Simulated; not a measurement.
# SiF4 (database structure): how the settings move a single-point run

Question: which choices in the input matter for SiF4 (database structure)?

Program: an electronic-structure code. Level of theory: reference: DFT r2SCAN, plane waves, PAW, scalar-relativistic, no spin polarisation. These are calculated values, not measurements.

## 1. The system as given

The structure is cubic, space group I-43m (No. 217). The conventional cell has a = 5.345 Å, b = 5.345 Å, c = 5.345 Å, α = 90.00°, β = 90.00°, γ = 90.00°. Around Si (site symmetry -43m) lie 4 F at 1.59 Å. F (site symmetry 3m) has 1 Si at 1.59 Å as nearest neighbours.

Structure file:

```cif
data_structure
_symmetry_space_group_name_H-M 'P 1'
_symmetry_Int_Tables_number 1
_cell_length_a 4.6289
_cell_length_b 4.6289
_cell_length_c 4.6289
_cell_angle_alpha 109.471
_cell_angle_beta 109.471
_cell_angle_gamma 109.471
_cell_volume 76.35
loop_
_atom_site_label
_atom_site_type_symbol
_atom_site_fract_x
_atom_site_fract_y
_atom_site_fract_z
_atom_site_occupancy
Si1 Si 0.00000 0.00000 0.00000 1
F1 F 0.34400 0.34400 0.34400 1
F2 F 0.65600 0.00000 0.00000 1
F3 F 0.00000 0.00000 0.65600 1
F4 F 0.00000 0.65600 0.00000 1
```

## 2. Baseline

input.yaml

```yaml
crystal:
  lattice:
    - [-2.6725157, 2.6725157, 2.6725157]
    - [2.6725157, -2.6725157, 2.6725157]
    - [2.6725157, 2.6725157, -2.6725157]
  atoms:
    - { symbol: Si, position: [0.0, 0.0, 0.0] }
    - { symbol: F, position: [0.344, 0.344, 0.344] }
    - { symbol: F, position: [0.656, 0.0, 0.0] }
    - { symbol: F, position: [0.0, 0.0, 0.656] }
    - { symbol: F, position: [0.0, 0.656, 0.0] }
  symmetry: { tolerance: 0.0003 }
kpoints:
  mp_grid: { grid: [5, 5, 5], shift: [0, 0, 0] }
magnetization:
  spin_polarized: false
scf:
  occupations: { method: fermi_dirac }
hamiltonian:
  pseudopotentials: { kind: paw }
  xc: r2scan
basis:
  ecutwfc: 500
output:
  forces: true
  stress: true
  eigenvalues: true
```

Run with:

```bash
dft run input.yaml --threads 1 --pin off --max-ram 2560MiB --backend cpu --events-out ev --progress --plain --runs-dir out
```

The log of the run:

```text
Warning: RAYON_NUM_THREADS=1 ignored (pool sized by the plan → 1); use --threads N
Engine: dft, x86_64-unknown-linux-gnu
Pseudopotentials: kind: paw
Pseudopotential: Si, paw, valence charge 4, recommended cutoff 500 eV (meta_gga), Si.paw
Pseudopotential: F, paw, valence charge 7, recommended cutoff 500 eV (meta_gga), F.paw
Functional definition: r2SCAN
  parameter k0 = 0.174
  parameter k1 = 0.065
  parameter a1 = 4.9479
  exchange = r2scan_x(k0 = k0, k1 = k1, a1 = a1)
  correlation = r2scan_c
Crystal: 5 atoms, lattice volume = 76.352 Å³
Basis set: ecut = 500 eV, 1961 PW (Γ), exchange–correlation on 144×144×144 points (64 copies of the dense FFT grid, shifted against one another)
Bands: 21, of which v1, the nominal top of the filled ones, is band 16 counted from 1 (15 counted from 0)
Symmetry: 24 space group operations
Space group: I-43m (ITA 217), of the structure as read, at distance tolerance 1.3e-3 Å
k-points: 10 of 125 (time reversal used)
Non-local potential: Si, projectors of the file, l = 0: 2, l = 1: 2, l = 2: 2
Non-local potential: F, projectors of the file, l = 0: 2, l = 1: 2, l = 2: 1
PAW form: soft (Blöchl's): semilocal exchange-correlation on the pseudo side does not see the compensation charge
PAW frozen core: Si, regenerated for the run's functional (the file was generated under x = pbe(κ = 0.804, μ = 0.2195149727645171), c = pbe(β = 0.06672455060314922))
PAW frozen core: F, regenerated for the run's functional (the file was generated under x = pbe(κ = 0.804, μ = 0.2195149727645171), c = pbe(β = 0.06672455060314922))
PAW one-centre angular grid: Si, 302 points (default); XC on 160 Gauss nodes
PAW one-centre angular grid: F, 302 points (default); XC on 160 Gauss nodes
Initial density: superposition of atomic densities (neutral atoms: chi_scale 0, normalization atom), corrected by the library's trained network
Initial wavefunctions: pseudopotential atomic-orbital guess
Functional: x = r2scan, c = r2scan; τ floored in thin density (d = 2e-4 eV/Å³)
SCF iter   1: F=—  HF=-3883.234467 eV  |F-HF|=—  |Δ(HF+E_count)|=         —  Δρ=8.61e-3  dr2=5.82e-2  dr2_τ=2.71e-1  ethr=1.77e-3  ⟨swp⟩=6.9  Hψ=1281  notcnv=0
preconditioner: auto → Resta (q_TF=auto, 2.360 Å⁻¹)  ε∞=2.4  [insulator: Δε(μ)=8.696 eV  Ē_g=20.319 eV  σ=0.100 eV  W_gap=1.00  n_scr=18 (ndim 8)  ℏωp=24.0 eV  f_vac=0.254  D(μ)=0.00/eV (n_scr^D=0)  ε∞_Penn≈2.4]
SCF iter   2: F=—  HF=-3883.315004 eV  |F-HF|=—  |Δ(HF+E_count)|=   8.05e-2  Δρ=4.23e-3  dr2=7.81e-3  dr2_τ=1.23e-3  ethr=1.82e-4  ⟨swp⟩=2.5  Hψ=493  notcnv=0  defer=10
SCF iter   3: F=—  HF=-3883.313956 eV  |F-HF|=—  |Δ(HF+E_count)|=   1.05e-3  Δρ=1.41e-3  dr2=1.03e-3  dr2_τ=1.23e-4  ethr=2.44e-5  ⟨swp⟩=2.0  Hψ=282  notcnv=0
automatic band count: iteration 3 solves 20 bands in place of 21: the levels show a gap, and the empty bands left out lie too high to hold charge; the band table lists the bands solved (type scf.n_extra_bands for more)
SCF iter   4: F=—  HF=-3883.313788 eV  |F-HF|=—  |Δ(HF+E_count)|=   1.68e-4  Δρ=2.27e-4  dr2=1.59e-5  dr2_τ=3.19e-6  ethr=3.21e-6  ⟨swp⟩=3.0  Hψ=400  notcnv=0
SCF iter   5: F=—  HF=-3883.313786 eV  |F-HF|=—  |Δ(HF+E_count)|=   1.54e-6  Δρ=6.97e-5  dr2=3.41e-6  dr2_τ=1.49e-7  ethr=4.96e-8  ⟨swp⟩=2.4  Hψ=369  notcnv=0
SCF iter   6: F=—  HF=-3883.313786 eV  |F-HF|=—  |Δ(HF+E_count)|=   6.15e-7  Δρ=1.40e-5  dr2=1.44e-7  dr2_τ=2.97e-9  ethr=1.07e-8  ⟨swp⟩=3.0  Hψ=387  notcnv=0
SCF iter   7: F=-3883.313786 eV  HF=-3883.313786 eV  |F-HF|=1.70e-9  |Δ(HF+E_count)|=   5.15e-9  Δρ=9.54e-7  dr2=6.81e-10  dr2_τ=1.20e-10  ethr=3.13e-10  ⟨swp⟩=6.0  Hψ=917  notcnv=0
SCF 1 converged in 7 iterations: F = -3883.313786 eV  dr2 = 6.81e-10
SCF converged after 7 iterations
Free energy (F): -3883.313786 eV
Harris-Foulkes:  -3883.313786 eV  (|F-HF|=1.70e-9)
Internal energy: -3883.313786 eV  (E = F + TS)
E sigma→0 (E₀):  -3883.313786 eV
Fermi energy:    1.102168 eV
--- Per-component energies (eV) ---
  E_band       = -324.136170
  E_kinetic    = 877.805321
  E_local      = -2948.914015  (includes V_loc(G=0)·N_el)
  E_nonlocal   = 311.616313
  E_hartree    = 1096.953625
  E_xc         = -367.810693
  E_vxc        = -515.754733  (∫ρ·V_xc dr)
  E_paw        = -1331.962705  (= ΣΔE_a)
  E_vpaw       = -280.691647  (= ΣTr[D̂ρ^β])
  E_aug_tail   = 0.003668  (compensation charges beyond the density's cutoff)
  E_vtau       = 37.891880  (kinetic-family band-sum trace: ∫τ·v_τ [+ j·A + Jᵃ·Aᵃ] dr)
  E_ewald      = -1520.803300
  E_core_change = -0.201999  (= ΣΔE_core)
  E_smearing   = -0.000000  (= −TS)
  E_closure    = -0.000000  (closes the sum)
  Σ components = -3883.313786   (vs F -3883.313786, Δ=0.00e0)
--- Forces (eV/Å), atoms counted from 1 ---
  atom   1  Si     0.00000000     0.00000000     0.00000000
  atom   2  F     -0.70301922    -0.70301922    -0.70301922
  atom   3  F     -0.70301922     0.70301922     0.70301922
  atom   4  F      0.70301922     0.70301922    -0.70301922
  atom   5  F      0.70301922    -0.70301922     0.70301922
  max |Σ_I F_I| component: 1.11e-16 eV/Å
--- Stress (GPa, compression-positive) ---
       -5.226496       0.000000       0.000000
        0.000000      -5.226496       0.000000
        0.000000       0.000000      -5.226496
  P = ⅓ Tr σ = -5.2265 GPa (-52.265 kbar)
--- Band table (eV; the first three rows and the last of 10) ---
  k-point 0: bands = ["-25.8657", "-24.8208", "-24.8208", "-24.8208", "-8.0103", "-6.7729", "-6.7729", "-6.7729", "-4.3424", "-4.3424", "-4.1425", "-4.1425", "-4.1425", "-4.0618", "-4.0618", "-4.0618", "5.1804", "11.4602", "11.5140", "11.5140"]
  k-point 1: bands = ["-25.8154", "-24.8578", "-24.8409", "-24.8218", "-8.1627", "-6.7938", "-6.6720", "-6.4530", "-4.6085", "-4.5128", "-4.4393", "-4.2231", "-4.2013", "-3.9563", "-3.8768", "-3.7731", "5.7815", "10.8671", "11.1493", "11.4174"]
  k-point 2: bands = ["-25.7216", "-24.9325", "-24.8712", "-24.8234", "-8.3177", "-6.8247", "-6.4374", "-5.9997", "-4.9615", "-4.8328", "-4.6722", "-4.3612", "-4.2443", "-3.8498", "-3.6831", "-3.5353", "7.1602", "9.4756", "10.5613", "11.2377"]
  k-point 9: bands = ["-25.5819", "-24.9290", "-24.9290", "-24.9236", "-8.5553", "-6.0744", "-6.0744", "-5.9939", "-5.2877", "-5.2706", "-4.7728", "-4.7625", "-4.7625", "-3.4057", "-3.4057", "-3.3838", "8.5325", "9.6869", "9.6869", "10.0952"]
```

Wall time 3 s (1 thread of Intel Xeon 6975P-C (Granite Rapids), shared host); peak memory 0.61 GiB.

## 3. Changing settings: starting moments, spin_polarized true

input.yaml

```yaml
crystal:
  lattice:
    - [-2.6725157, 2.6725157, 2.6725157]
    - [2.6725157, -2.6725157, 2.6725157]
    - [2.6725157, 2.6725157, -2.6725157]
  atoms:
    - { symbol: Si, position: [0.0, 0.0, 0.0], spin: 0.2 }
    - { symbol: F, position: [0.344, 0.344, 0.344], spin: 0.2 }
    - { symbol: F, position: [0.656, 0.0, 0.0], spin: 0.2 }
    - { symbol: F, position: [0.0, 0.0, 0.656], spin: 0.2 }
    - { symbol: F, position: [0.0, 0.656, 0.0], spin: 0.2 }
  symmetry: { tolerance: 0.0003 }
kpoints:
  mp_grid: { grid: [5, 5, 5], shift: [0, 0, 0] }
magnetization:
  spin_polarized: true
scf:
  occupations: { method: fermi_dirac }
hamiltonian:
  pseudopotentials: { kind: paw }
  xc: r2scan
basis:
  ecutwfc: 500
output:
  forces: true
  stress: true
  eigenvalues: true
```

Run with:

```bash
dft run input.yaml --threads 1 --pin off --max-ram 2560MiB --backend cpu --events-out ev --progress --plain --runs-dir out
```

The log of the run:

```text
Warning: RAYON_NUM_THREADS=1 ignored (pool sized by the plan → 1); use --threads N
[... 10 set-up lines as earlier in the session ...]
Crystal: 5 atoms, lattice volume = 76.352 Å³
Basis set: ecut = 500 eV, 1961 PW (Γ), exchange–correlation on 144×144×144 points (64 copies of the dense FFT grid, shifted against one another)
Bands: 22, of which v1, the nominal top of the filled ones, is band 16 counted from 1 (15 counted from 0)
[... 2 set-up lines as earlier in the session ...]
Magnetic group: BNS 217.78 (UNI 1580), of the structure as read, at distance tolerance 1.3e-3 Å
k-points: 10 of 125 (time reversal used)
[... 7 set-up lines as earlier in the session ...]
Initial density: superposition of atomic densities (chi_scale 0.1, normalization cell, long waves kept (reshape's long-wave potential 0.03 eV rms))
Starting moments: Σ|m| = 1 μB on 5 of 5 sites
[... 2 set-up lines as earlier in the session ...]
SCF iter   1: F=—  HF=-3883.493733 eV  |F-HF|=—  |Δ(HF+E_count)|=         —  Δρ=4.96e-2 (↑2.68e-2 ↓4.96e-2)  dr2=2.92e0  dr2_τ=1.25e-1  dr2_m=2.00e-1  M=0.000 μB ∫|m|=0.094 μB  β_m=0.30  ethr=3.10e-3  ⟨swp⟩=7.2  Hψ=2484  notcnv=0
preconditioner: auto → Resta (q_TF=auto, 2.360 Å⁻¹)  ε∞=2.3  [insulator: Δε(μ)=8.813 eV  Ē_g=21.093 eV  σ=0.100 eV  W_gap=1.00  n_scr=18 (ndim 8)  ℏωp=24.0 eV  f_vac=0.200  D(μ)=0.00/eV (n_scr^D=0)  ε∞_Penn≈2.3]
spin=Collinear: Resta preconditioning applied to the charge; magnetization (m = ρ↑ − ρ↓) channel mixes plain (no charge-response kernel on spin).
SCF iter   2: F=—  HF=-3883.148173 eV  |F-HF|=—  |Δ(HF+E_count)|=   3.46e-1  Δρ=2.76e-2 (↑1.82e-2 ↓2.76e-2)  dr2=7.71e-1  dr2_τ=1.83e-2  dr2_m=1.05e-1  M=0.000 μB ∫|m|=0.068 μB  β_m=0.30  ethr=3.10e-3  ⟨swp⟩=3.0  Hψ=990  notcnv=0  defer=34  κ⁻¹=1.0e0(r=1)
SCF iter   3: F=—  HF=-3883.228990 eV  |F-HF|=—  |Δ(HF+E_count)|=   8.08e-2  Δρ=1.53e-2 (↑1.53e-2 ↓1.32e-2)  dr2=1.38e-1  dr2_τ=7.17e-3  dr2_m=5.40e-2  M=0.000 μB ∫|m|=0.055 μB  β_m=0.30  ethr=2.41e-3  ⟨swp⟩=2.6  Hψ=740  notcnv=0  defer=34  κ⁻¹=1.4e-2(r=2)
SCF iter   4: F=—  HF=-3883.299140 eV  |F-HF|=—  |Δ(HF+E_count)|=   7.01e-2  Δρ=6.97e-3 (↑6.97e-3 ↓5.80e-3)  dr2=1.84e-3  dr2_τ=6.82e-4  dr2_m=2.78e-2  M=0.000 μB ∫|m|=0.045 μB  β_m=0.30  ethr=4.30e-4  ⟨swp⟩=3.1  Hψ=787  notcnv=0  defer=34  κ⁻¹=6.9e-5(r=3)
SCF iter   5: F=—  HF=-3883.306825 eV  |F-HF|=—  |Δ(HF+E_count)|=   7.69e-3  Δρ=4.87e-3 (↑4.33e-3 ↓4.87e-3)  dr2=4.90e-4  dr2_τ=3.01e-4  dr2_m=1.46e-2  M=0.000 μB ∫|m|=0.036 μB  β_m=0.30  ethr=5.75e-6  ⟨swp⟩=2.1  Hψ=683  notcnv=0  defer=34  κ⁻¹=4.2e-5(r=4)
SCF iter   6: F=—  HF=-3883.310366 eV  |F-HF|=—  |Δ(HF+E_count)|=   3.54e-3  Δρ=3.41e-3 (↑3.26e-3 ↓3.41e-3)  dr2=2.70e-5  dr2_τ=1.55e-4  dr2_m=7.76e-3  M=0.000 μB ∫|m|=0.029 μB  β_m=0.30  ethr=1.53e-6  ⟨swp⟩=2.1  Hψ=676  notcnv=0  defer=34  κ⁻¹=1.8e-6(r=5)
SCF iter   7: F=—  HF=-3883.312017 eV  |F-HF|=—  |Δ(HF+E_count)|=   1.65e-3  Δρ=2.49e-3 (↑2.49e-3 ↓2.39e-3)  dr2=6.91e-6  dr2_τ=8.70e-5  dr2_m=4.16e-3  M=0.000 μB ∫|m|=0.023 μB  β_m=0.30  ethr=8.45e-8  ⟨swp⟩=2.0  Hψ=746  notcnv=0  defer=34
Mixer restart at iter 7: flushing history
spin-set hold released at iteration 7 (site moments contracting): the magnetisation degrees of freedom join the quasi-Newton model from the next iteration; the mixer history was flushed
SCF iter   8: F=—  HF=-3883.312847 eV  |F-HF|=—  |Δ(HF+E_count)|=   8.30e-4  Δρ=1.81e-3 (↑1.81e-3 ↓1.78e-3)  dr2=1.41e-6  dr2_τ=4.98e-5  dr2_m=2.25e-3  M=0.000 μB ∫|m|=0.019 μB  β_m=0.30  ethr=2.16e-8  ⟨swp⟩=2.0  Hψ=726  notcnv=0  defer=34  κ⁻¹=1.0e0(r=1)
SCF iter   9: F=—  HF=-3883.313757 eV  |F-HF|=—  |Δ(HF+E_count)|=   9.10e-4  Δρ=1.52e-4 (↑1.12e-4 ↓1.52e-4)  dr2=1.44e-6  dr2_τ=5.90e-7  dr2_m=1.19e-5  M=0.000 μB ∫|m|=0.005 μB  β_m=0.30  ethr=4.39e-9  ⟨swp⟩=3.0  Hψ=1035  notcnv=0  defer=34  κ⁻¹=3.8e-4(r=2)
SCF iter  10: F=—  HF=-3883.313775 eV  |F-HF|=—  |Δ(HF+E_count)|=   1.76e-5  Δρ=7.90e-5 (↑7.90e-5 ↓7.62e-5)  dr2=2.30e-8  dr2_τ=1.68e-7  dr2_m=4.20e-6  M=0.000 μB ∫|m|=0.003 μB  β_m=0.30  ethr=3.13e-10  ⟨swp⟩=9.4  Hψ=2455  notcnv=0  κ⁻¹=1.5e-4(r=3)
SCF iter  11: F=—  HF=-3883.313784 eV  |F-HF|=—  |Δ(HF+E_count)|=   9.70e-6  Δρ=3.19e-5 (↑3.19e-5 ↓2.19e-5)  dr2=1.14e-7  dr2_τ=2.10e-8  dr2_m=4.74e-7  M=0.000 μB ∫|m|=0.001 μB  β_m=0.30  ethr=7.20e-11  ⟨swp⟩=6.7  Hψ=2073  notcnv=0  κ⁻¹=8.3e-5(r=4)
SCF iter  12: F=—  HF=-3883.313786 eV  |F-HF|=—  |Δ(HF+E_count)|=   1.30e-6  Δρ=4.46e-6 (↑4.14e-6 ↓4.46e-6)  dr2=8.28e-10  dr2_τ=5.50e-10  dr2_m=1.26e-8  M=0.000 μB ∫|m|=0.000 μB  β_m=0.30  ethr=7.20e-11  ⟨swp⟩=3.0  Hψ=1893  notcnv=0  κ⁻¹=3.5e-7(r=5)
SCF iter  13: F=—  HF=-3883.313786 eV  |F-HF|=—  |Δ(HF+E_count)|=   4.50e-8  Δρ=1.39e-6 (↑1.39e-6 ↓1.35e-6)  dr2=4.46e-11  dr2_τ=5.35e-11  dr2_m=1.30e-9  M=0.000 μB ∫|m|=0.000 μB  β_m=0.30  ethr=2.59e-12  ⟨swp⟩=3.0  Hψ=1160  notcnv=0  κ⁻¹=9.3e-8(r=6)
SCF iter  14: F=—  HF=-3883.313786 eV  |F-HF|=—  |Δ(HF+E_count)|=   3.42e-9  Δρ=6.89e-7 (↑6.89e-7 ↓4.21e-7)  dr2=8.84e-11  dr2_τ=9.60e-12  dr2_m=1.86e-10  M=0.000 μB ∫|m|=0.000 μB  β_m=0.30  ethr=1.00e-12  ⟨swp⟩=3.0  Hψ=1086  notcnv=0  κ⁻¹=1.8e-8(r=7)
SCF iter  15: F=-3883.313786 eV  HF=-3883.313786 eV  |F-HF|=1.00e-11  |Δ(HF+E_count)|=  1.57e-10  Δρ=9.45e-8 (↑7.92e-8 ↓9.45e-8)  dr2=9.55e-13  dr2_τ=3.78e-13  dr2_m=4.86e-12  M=0.000 μB ∫|m|=0.000 μB  ethr=1.00e-12  ⟨swp⟩=2.0  Hψ=840  notcnv=0
SCF 1 converged in 15 iterations: F = -3883.313786 eV  dr2 = 9.55e-13
WARN: the starting moments were not kept: the SCF closed with an absolute magnetisation of 1.0e-6 μB, where they sum to 1 μB in size (5 sites). That is at most 0.1 of that sum. Measured as dr2_m measures the in/out step, that magnetisation stands 1.2e-13 eV from none, at or under the dr2_threshold of 1.0e-7 eV: it is no larger than a step whose dr2_m would equal this threshold. The system may hold no moment; this SCF shows only that its start led to no more than that. To try another start: raise the starting moments (crystal.atoms[].spin, magnetization.per_species, magnetization.initial_magnetization, or on a non-collinear deck that types none of these the spinor_matrix: blocks that start its atoms; where the total moment is fixed, keep their sum and leave initial_magnetization as it is; typed ones take the place of any that the run laid by itself, positive ones on a crystal's lanthanoids without a Hubbard term where scf.initial_density.shell_occupations: [] is typed) or, if the notice of its spin-set hold's release reads "site moments contracting" or "site moments show no strong build", lengthen the hold (scf.mixing.spin_hold: { on: { confirm: 4 } }). Each may lead to a state that holds a moment. A second SCF, from the converged charge density, with the starting moments and any scf.initial_density.shell_occupations laid on it anew, would have followed, and was not run: the deck does not ask for one (magnetization.retry_lost_moments is false, the default). To let it run, set magnetization.retry_lost_moments: true and run the deck again, where that key's refused combinations let it; where memory then withholds it, that run's warning says so.
this state was not tested for a lower state beside it, because the mixer in use, unlike msr1, does not test its closes by its own steps (another_mixer; see scf.mixing.algorithm and scf.lower_state_search)
SCF converged after 15 iterations
Magnetization: 0.0000 μB (16.0000 up, 16.0000 down)
Absolute magnetization: 0.0000 μB (∫|ρ↑−ρ↓|, with the PAW one-centre terms)
Spin contamination: 0.0000 ħ² per cell (⟨S²⟩ above its minimum at these occupations)
Per-site moments (μB) at R_I (Å): [(5.6468279743553234e-8, 0.656845589354779), (-7.230727135469786e-8, 0.656845589354779), (-7.230727131920732e-8, 0.656845589354779), (-7.230727144706754e-8, 0.656845589354779), (-7.230727127230185e-8, 0.656845589354779)]
Free energy (F): -3883.313786 eV
Harris-Foulkes:  -3883.313786 eV  (|F-HF|=1.00e-11)
Internal energy: -3883.313786 eV  (E = F + TS)
E sigma→0 (E₀):  -3883.313786 eV
Fermi energy:    1.102191 eV
--- Per-component energies (eV) ---
  E_band       = -324.135884
  E_kinetic    = 877.805288
  E_local      = -2948.914073  (includes V_loc(G=0)·N_el)
  E_nonlocal   = 311.616336
  E_hartree    = 1096.953705
  E_xc         = -367.810674
  E_vxc        = -515.754711  (∫ρ·V_xc dr)
  E_paw        = -1331.962737  (= ΣΔE_a)
  E_vpaw       = -280.691682  (= ΣTr[D̂ρ^β])
  E_aug_tail   = 0.003668  (compensation charges beyond the density's cutoff)
  E_vtau       = 37.891880  (kinetic-family band-sum trace: ∫τ·v_τ [+ j·A + Jᵃ·Aᵃ] dr)
  E_ewald      = -1520.803300
  E_core_change = -0.201999  (= ΣΔE_core)
  E_smearing   = -0.000000  (= −TS)
  E_closure    = -0.000000  (closes the sum)
  Σ components = -3883.313786   (vs F -3883.313786, Δ=0.00e0)
--- Forces (eV/Å), atoms counted from 1 ---
  atom   1  Si     0.00000000     0.00000000     0.00000000
  atom   2  F     -0.70301540    -0.70301540    -0.70301540
  atom   3  F     -0.70301540     0.70301540     0.70301540
  atom   4  F      0.70301540     0.70301540    -0.70301540
  atom   5  F      0.70301540    -0.70301540     0.70301540
  max |Σ_I F_I| component: 2.22e-16 eV/Å
--- Stress (GPa, compression-positive) ---
       -5.226471       0.000000       0.000000
       -0.000000      -5.226471       0.000000
        0.000000       0.000000      -5.226471
  P = ⅓ Tr σ = -5.2265 GPa (-52.265 kbar)
--- Band table (eV; the first three rows and the last of 20) ---
  k-point 0 ↑: bands = ["-25.8657", "-24.8207", "-24.8207", "-24.8207", "-8.0103", "-6.7729", "-6.7729", "-6.7729", "-4.3424", "-4.3424", "-4.1425", "-4.1425", "-4.1425", "-4.0618", "-4.0618", "-4.0618", "5.1804", "11.4602", "11.5140", "11.5140", "11.5140", "13.2739"]
  k-point 1 ↑: bands = ["-25.8154", "-24.8578", "-24.8409", "-24.8218", "-8.1627", "-6.7938", "-6.6720", "-6.4530", "-4.6085", "-4.5128", "-4.4393", "-4.2231", "-4.2013", "-3.9563", "-3.8768", "-3.7731", "5.7816", "10.8672", "11.1494", "11.4174", "11.5910", "12.8840"]
  k-point 2 ↑: bands = ["-25.7216", "-24.9325", "-24.8712", "-24.8234", "-8.3176", "-6.8247", "-6.4374", "-5.9997", "-4.9615", "-4.8328", "-4.6722", "-4.3612", "-4.2443", "-3.8498", "-3.6831", "-3.5353", "7.1602", "9.4756", "10.5613", "11.2377", "11.8448", "12.3192"]
  k-point 9 ↓: bands = ["-25.5819", "-24.9290", "-24.9290", "-24.9236", "-8.5553", "-6.0744", "-6.0744", "-5.9939", "-5.2877", "-5.2706", "-4.7728", "-4.7625", "-4.7625", "-3.4057", "-3.4057", "-3.3838", "8.5326", "9.6869", "9.6869", "10.0952", "11.6477", "11.6722"]
```

Run time: 11 s. Hardware: 1 thread of Intel Xeon 6975P-C (Granite Rapids), shared host; peak memory 0.63 GiB.

With the changed spin polarisation the energy stays within 0.5 meV/atom: no moment survives, so both runs end on the same non-magnetic state.

(Continued in part 2 of 2.)
